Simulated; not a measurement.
# NbIr: a tetragonal deformation path

The task here is to estimate one member of a computed series from the others.

Computed with an electronic-structure code (DFT LDA, scalar-relativistic, plane waves, PAW, unless a step's input says otherwise).

### The starting structure

Symmetry: P4/mmm, No. 123, tetragonal system. Conventional cell: a = 2.848 Å, b = 2.848 Å, c = 3.863 Å, α = 90.00°, β = 90.00°, γ = 90.00°. Nb (site symmetry 4/mmm) is surrounded by 8 Ir at 2.79 Å and 4 Nb at 2.85 Å. Around Ir (site symmetry 4/mmm) lie 8 Nb at 2.79 Å and 4 Ir at 2.85 Å.

Coordinates:

```xyz
2
Lattice="2.8480 0.0000 0.0000 0.0000 2.8480 0.0000 0.0000 0.0000 3.8630" Properties=species:S:1:pos:R:3 pbc="T T T"
Nb    1.4240    1.4240    1.9315
Ir    0.0000    0.0000    0.0000
```

No relaxation comes first: the listed cell is the starting point.

Set-up of the first run:

Input file input.yaml:

```yaml
crystal:
  lattice:
    - [2.848, 0.0, 0.0]
    - [0.0, 2.848, 0.0]
    - [0.0, 0.0, 3.863]
  atoms:
    - { symbol: Nb, position: [0.5, 0.5, 0.5] }
    - { symbol: Ir, position: [0.0, 0.0, 0.0] }
basis:
  ecutwfc: 420
kpoints:
  mp_grid: { grid: [18, 18, 14] }
hamiltonian:
  xc: lda
scf:
  occupations: { method: gaussian, width: 0.15 }
output:
  forces: true
  stress: true
  eigenvalues: true
```

Among the steps run: The undisturbed cell; ρ = 0.850; Point ρ = 1.200; Point ρ = 0.920.

One table of the session follows, with a row left open; its other results are not shown here.

It belongs to the step «The scan collected». 

| ρ | ΔE (meV/atom) | pressure (GPa) |
| --- | --- | --- |
| 0.850 | 180.7 | -2.4 |
| 0.920 | ? | ? |
| 1.000 | 0.0 | -6.7 |
| 1.200 | 217.6 | -6.0 |

Estimate the missing values for ρ = 0.920.

Worked estimate for «ΔE (meV/atom)». A straight line through the neighbours (0.850, 180.7) and (1.000, 0.0) gives 180.7 + (0.0 − 180.7) × (0.920 − 0.850) / (1.000 − 0.850) = 96.4; a parabola fitted to 3 rows on both sides gives 59.7.

As computed: ΔE (meV/atom): 52.7; pressure (GPa): -4.9. In «ΔE (meV/atom)» the line misses by +43.7 and the parabola by +7.0.

Run times: 4 of the runs behind this (LDA single point; inputs of 2 atoms) took 11 to 22 s of wall time each, on one thread (processor not recorded). The program was a development build.
